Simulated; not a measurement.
**SCF log, NaCd₄As₃**

NaCd₄As₃ is taken as a measured crystal structure (space group R-3m), 8 atoms in the cell. Source: COD entry 4326071; the sample's temperature and pressure aren't taken into account, and it need not be the stable phase.

All numbers below come from DFT, PBE, PAW, plane waves, scalar-relativistic.

Input file:

```yaml
crystal:
  lattice:
    - [2.22729854, 1.28593141, 11.227]
    - [-2.22729854, 1.28593141, 11.227]
    - [0.0, -2.57186282, 11.227]
  atoms:
    - { symbol: Na, position: [0.5, 0.5, 0.5] }
    - { symbol: Cd, position: [0.09568, 0.09568, 0.09568] }
    - { symbol: Cd, position: [0.90432, 0.90432, 0.90432] }
    - { symbol: Cd, position: [0.29908, 0.29908, 0.29908] }
    - { symbol: Cd, position: [0.70092, 0.70092, 0.70092] }
    - { symbol: As, position: [0.22053, 0.22053, 0.22053] }
    - { symbol: As, position: [0.77947, 0.77947, 0.77947] }
    - { symbol: As, position: [0.0, 0.0, 0.0] }
hamiltonian:
  xc: pbe
  pseudopotentials: { kind: paw }
basis:
  ecutwfc: 420
kpoints:
  mp_grid: { grid: [5, 5, 5] }
scf:
  occupations: { method: fermi_dirac, width: 0.03 }
  lower_state_search: "off"
  max_iter: 200
output:
  forces: true
  stress: true
```

Command:
```sh
dft run input.yaml --threads 2 --pin off --max-ram 5120MiB --backend cpu --events-out ev --progress --plain --runs-dir out
```

What the program printed (shortened):

```
basis.fft_grid_basis auto: the FFT boxes are laid along the combinations [[1, 0, -1], [0, 1, -1], [0, 0, 1]] of the cell's own vectors, 4.455, 4.455 and 11.518 Å long. The dense box has 30×30×80 points. Along the cell's own vectors, as sized, it would have 80×80×80, 7.11 times as many. [...]
Pseudopotentials: kind: paw
Pseudopotential: Na, paw, valence charge 9, recommended cutoff 420 eV (normal), Na.paw
Pseudopotential: Cd, paw, valence charge 20, recommended cutoff 420 eV (normal), Cd.paw
Pseudopotential: As, paw, valence charge 15, recommended cutoff 420 eV (normal), As.paw
Functional definition: PBE
Crystal: 8 atoms, lattice volume = 192.935 Å³
Basis set: ecut = 420 eV, 3805 PW (Γ), FFT grids on a1−a3, a2−a3, a3, exchange–correlation on 60×60×160 points (8 copies of the dense FFT grid, shifted against one another)
Bands: 75, of which v1, the nominal top of the filled ones, is band 67 counted from 1 (66 counted from 0)
Symmetry: 12 space group operations
Space group: R-3m (ITA 166), of the structure as read, at distance tolerance 5.8e-5 Å
k-points: 19 of 125
Non-local potential: Na, projectors of the file, l = 0: 3, l = 1: 2, l = 2: 1
Non-local potential: Cd, projectors of the file, l = 0: 3, l = 1: 2, l = 2: 2, l = 3: 1
Non-local potential: As, projectors of the file, l = 0: 2, l = 1: 2, l = 2: 3, l = 3: 1
Initial density: superposition of atomic densities (neutral atoms: chi_scale 0, normalization atom), corrected by the library's trained network
Initial wavefunctions: pseudopotential atomic-orbital guess
Functional: x = pbe(κ = 0.804, μ = 0.2195149727645171), c = pbe(β = 0.06672455060314922)
SCF iter   1: F=—  HF=-49074.211960 eV  |F-HF|=—  |Δ(HF+E_count)|=         —  Δρ=1.57e-3  dr2=1.38e-2  ethr=1.77e-3  ⟨swp⟩=6.0  Hψ=4939  notcnv=0  defer=1
preconditioner: auto → LDOS  [insulator: Δε(μ)=0.074 eV  Ē_g=10.192 eV  σ=0.030 eV  W_gap=0.50  n_scr=50 (ndim 8)  ℏωp=21.4 eV  f_vac=0.097  D(μ)=1.02/eV (n_scr^D=2)  ε∞_Penn≈5.4  β→1.0]
SCF iter   2: F=—  HF=-49074.211369 eV  |F-HF|=—  |Δ(HF+E_count)|=   5.91e-4  Δρ=9.74e-4  dr2=4.36e-3  ethr=1.03e-5  ⟨swp⟩=2.0  Hψ=2421  notcnv=0  defer=49
SCF iter   3: F=—  HF=-49074.210555 eV  |F-HF|=—  |Δ(HF+E_count)|=   8.14e-4  Δρ=4.63e-4  dr2=2.27e-3  ethr=3.25e-6  ⟨swp⟩=2.0  Hψ=2334  notcnv=0  defer=49
SCF iter   4: F=—  HF=-49074.210133 eV  |F-HF|=—  |Δ(HF+E_count)|=   4.22e-4  Δρ=1.15e-4  dr2=2.75e-5  ethr=1.69e-6  ⟨swp⟩=2.0  Hψ=1641  notcnv=0  defer=49
SCF iter   5: F=—  HF=-49074.210246 eV  |F-HF|=—  |Δ(HF+E_count)|=   1.13e-4  Δρ=2.49e-5  dr2=1.38e-6  ethr=2.05e-8  ⟨swp⟩=2.0  Hψ=2462  notcnv=0  defer=49
SCF iter   6: F=—  HF=-49074.210247 eV  |F-HF|=—  |Δ(HF+E_count)|=   5.15e-7  Δρ=7.75e-6  dr2=1.04e-7  ethr=1.03e-9  ⟨swp⟩=2.0  Hψ=1987  notcnv=0  defer=49
SCF iter   7: F=-49074.210247 eV  HF=-49074.210247 eV  |F-HF|=6.48e-10  |Δ(HF+E_count)|=   5.53e-8  Δρ=1.81e-6  dr2=6.91e-9  ethr=7.46e-11  ⟨swp⟩=4.0  Hψ=4371  notcnv=0
SCF 1 converged in 7 iterations: F = -49074.210247 eV  dr2 = 6.91e-9
  greatest PAW one-centre occupation: 1.000 electrons in one spin orbital (limit 2), on the Cd atom at site 2 (counted from 0), in its partial waves of l = 0
SCF converged after 7 iterations
Free energy (F): -49074.210247 eV
Harris-Foulkes:  -49074.210247 eV  (|F-HF|=6.48e-10)
Internal energy: -49074.207516 eV  (E = F + TS)
E sigma→0 (E₀):  -49074.208881 eV
Entropy (-TS):   -0.002731 eV (-0.341 meV/atom)
Fermi energy:    9.832408 eV
--- Per-component energies (eV) ---
  E_band       = -2792.402523
  E_kinetic    = 2451.425657
  E_local      = -21480.648074  (includes V_loc(G=0)·N_el)
  E_nonlocal   = -1765.168414
  E_hartree    = 10340.008286
  E_xc         = -985.387407
  E_vxc        = -1176.857409  (∫ρ·V_xc dr)
  E_paw        = -22099.804962  (= ΣΔE_a)
  E_vpaw       = -1501.173102  (= ΣTr[D̂ρ^β])
  E_aug_tail   = 0.000037  (compensation charges beyond the density's cutoff)
  E_ewald      = -15534.632640
  E_smearing   = -0.002731  (= −TS)
  E_closure    = -0.000000  (closes the sum)
  Σ components = -49074.210247   (vs F -49074.210247, Δ=0.00e0)
--- Forces (eV/Å), atoms counted from 1 ---
  atom   1  Na    -0.00000000     0.00000000    -0.00000000
  atom   2  Cd     0.00000000     0.00000000    -0.10580180
  atom   3  Cd     0.00000000    -0.00000000     0.10580180
  atom   4  Cd     0.00000000     0.00000000     0.17277712
  atom   5  Cd     0.00000000    -0.00000000    -0.17277712
  atom   6  As     0.00000000    -0.00000000    -0.36617464
  atom   7  As     0.00000000     0.00000000     0.36617464
  atom   8  As    -0.00000000     0.00000000     0.00000000
  max |Σ_I F_I| component: 5.55e-17 eV/Å
--- Stress (GPa, compression-positive) ---
        2.873836       0.000000       0.000000
        0.000000       2.873836       0.000000
       -0.000000       0.000000       2.373488
  P = ⅓ Tr σ = 2.7071 GPa (27.071 kbar)
```

The run took 5.5 s on 2 threads of Arm Neoverse V2, with other jobs on the host, peak memory 0.58 GiB.
